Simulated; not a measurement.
**SiC (Moissanite 3C): phonons with PBEsol**

**Measured values to compare with.**

From “Insight into the structural, elastic and electronic properties of a new orthorhombic 6O-SiC polytype”, 2020, pmc:7200658, for a bulk crystal of SiC: band gap 2.4 eV (indirect).

“Infrared properties of SiC particles”, 1999, arxiv:astro-ph/9903031 quotes, for a bulk crystal of SiC: high-frequency dielectric constant 6.49.

The system is SiC (Moissanite 3C).

```
CELL_PARAMETERS angstrom
0.00000 2.17900 2.17900
2.17900 0.00000 2.17900
2.17900 2.17900 0.00000
ATOMIC_POSITIONS crystal
Si 0.00000 0.00000 0.00000
C 0.75000 0.75000 0.75000
```

- Program: an electronic-structure code
- Task: phonons
- Functional: PBEsol
- Potentials or basis: built-in PAW
- Cutoff: 420 eV (not typed: the program's choice for these potentials)
- k mesh: 10 × 10 × 10
- Occupations: fixed
- Spin: no spin polarisation
- q mesh: 2 × 2 × 2
- Path: [["G", "X", "W", "K", "G", "L", "U", "W", "L", "K"], ["U", "X"]]
- Points for each segment of the path: 8

```yaml
Band_gap_on_the_k_mesh: 1.24 eV, indirect (least direct gap 4.45 eV)
Electronic_dielectric_tensor_diagonal: 7.06
Born_charges_mean_of_the_diagonal: Si +2.72; C -2.72 e
Highest_phonon_frequency_LO-TO_splitting_left_out: 823 cm⁻¹
Static_dielectric_tensor_diagonal: 10.44
```

Levels at points of the mesh, in eV from the valence-band top:
| k point | band 1 | band 2 | band 3 | band 4 | band 5 | band 6 | band 7 | band 8 |
| --- | --- | --- | --- | --- | --- | --- | --- | --- |
| (0.00, 0.00, 0.00) | -15.42 | 0.00 | 0.00 | 0.00 | 6.17 | 7.24 | 7.24 | 7.24 |
| (0.00, 0.00, -0.50) | -11.82 | -8.59 | -1.06 | -1.06 | 5.37 | 7.14 | 7.14 | 9.91 |
| (0.00, -0.50, -0.50) | -10.35 | -7.83 | -3.21 | -3.21 | 1.24 | 4.20 | 13.94 | 13.94 |
| (-0.50, 0.00, 0.00) | -11.82 | -8.59 | -1.06 | -1.06 | 5.37 | 7.14 | 7.14 | 9.91 |
| (-0.50, 0.00, -0.50) | -10.35 | -7.83 | -3.21 | -3.21 | 1.24 | 4.20 | 13.94 | 13.94 |

Phonon frequencies in cm⁻¹ (negative: imaginary):
```tsv
q point	frequencies
(0.000, 0.000, 0.000)	0 0 0 786 786 786
(0.000, 0.000, -0.500)	255 255 607 760 760 823
(0.000, -0.500, -0.500)	358 358 627 755 755 813
```

Electronic dielectric tensor:
```
7.06 0.00 0.00
0.00 7.06 0.00
0.00 0.00 7.06
```

Born effective charge tensors (e):
atom 1, Si
```
2.72 0.00 0.00
0.00 2.72 0.00
0.00 0.00 2.72
```
atom 2, C
```
-2.72  0.00  0.00
 0.00 -2.72  0.00
 0.00  0.00 -2.72
```

Static dielectric tensor, electrons and zone-centre modes:
```
10.44  0.00  0.00
 0.00 10.44  0.00
 0.00  0.00 10.44
```

It took 23 s on 2 threads of Arm Neoverse V1 (shared host), peak memory 0.45 GiB.

Against the measured gap of SiC, 2.4 eV (indirect; quoted in “Insight into the structural, elastic and electronic properties of a new orthorhombic 6O-SiC polytype”, 2020, pmc:7200658), the calculated 1.24 eV is off by -1.16 eV. The value is that of PBEsol on a finite k mesh, which can miss the band edges, without temperature or zero-point motion. Semilocal functionals fall short of measured gaps as a rule. Measured high-frequency dielectric constant of SiC: 6.49 (quoted in “Infrared properties of SiC particles”, 1999, arxiv:astro-ph/9903031). This calculation gives 7.06 (+8.8 %).

Caveat: the q mesh is small, so phonon branches between its points and thermal values are rough.
